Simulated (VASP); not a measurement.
Crystal: CaP2Rh2.

```xyz
5
Lattice="-2.0078 2.0078 4.8337 2.0078 -2.0078 4.8337 2.0078 2.0078 -4.8337" Properties=species:S:1:pos:R:3 pbc="T T T"
Ca    0.0000    0.0000    0.0000
P     0.0000    0.0000    5.9506
P     0.0000    0.0000    3.7168
Rh    0.0000    2.0078    2.4169
Rh    2.0078    0.0000    2.4169
```

The cell is a database's computed one.

| Property | Result |
| --- | --- |
| Program | VASP 6.6.1 |
| Task | relaxation of cell and atoms |
| Functional | PBEsol |
| Potentials or basis | VASP PAW PBE potentials, release 64 (Ca_sv, P, Rh_pv) |
| Cutoff | 600 eV |
| k mesh | 12 × 12 × 12 |
| Occupations | gaussian, width 0.1 eV |
| Spin | no spin polarisation |

At the start: pressure -3.0 GPa; volume 15.59 Å³/atom.

Where does the relaxation end?

Over 9 steps the energy falls by 3.1 meV/atom and the volume is 15.30 Å³/atom (-1.8 %); space group I4/mmm (No. 139, to 0.05 Å).

Step by step:
| step | energy change (eV) | largest force (eV/Å) | pressure (GPa) | volume (Å³) |
| --- | --- | --- | --- | --- |
| 1 | 0.0000 | 0.2491 | -3.00 | 77.94 |
| 2 | 0.0129 | 0.3860 | 4.54 | 74.69 |
| 3 | -0.0152 | 0.0064 | 0.01 | 76.54 |
| 4 | -0.0152 | 0.0117 | 0.07 | 76.51 |
| 5 | -0.0155 | 0.0177 | 0.05 | 76.52 |
| 6 | -0.0155 | 0.0218 | 0.03 | 76.52 |
| 7 | -0.0155 | 0.0035 | -0.08 | 76.56 |
| 8 | -0.0155 | 0.0049 | -0.04 | 76.55 |
| 9 | -0.0155 | 0.0013 | 0.01 | 76.51 |

Final structure:
```cif
data_structure
_symmetry_space_group_name_H-M 'P 1'
_symmetry_Int_Tables_number 1
_cell_length_a 5.5847
_cell_length_b 5.5847
_cell_length_c 5.5847
_cell_angle_alpha 138.215
_cell_angle_beta 138.215
_cell_angle_gamma 60.573
_cell_volume 76.51
loop_
_atom_site_label
_atom_site_type_symbol
_atom_site_fract_x
_atom_site_fract_y
_atom_site_fract_z
_atom_site_occupancy
Ca1 Ca 0.00000 0.00000 0.00000 1
P1 P 0.61589 0.61589 0.00000 1
P2 P 0.38411 0.38411 0.00000 1
Rh1 Rh 0.75000 0.25000 0.50000 1
Rh2 Rh 0.25000 0.75000 0.50000 1
```

Caveat: the PAW data sets were made with another functional, which shifts forces and pressure a little.

Run time: the PBEsol cell relaxation behind this (5 atoms in its input) took 78 min of wall time on one MPI rank of Intel Xeon Platinum 8259CL (Skylake/Cascade Lake). Launch command: `mpirun -np 1 vasp_std > vasp.out`. The host was shared with other jobs, which can slow a run.
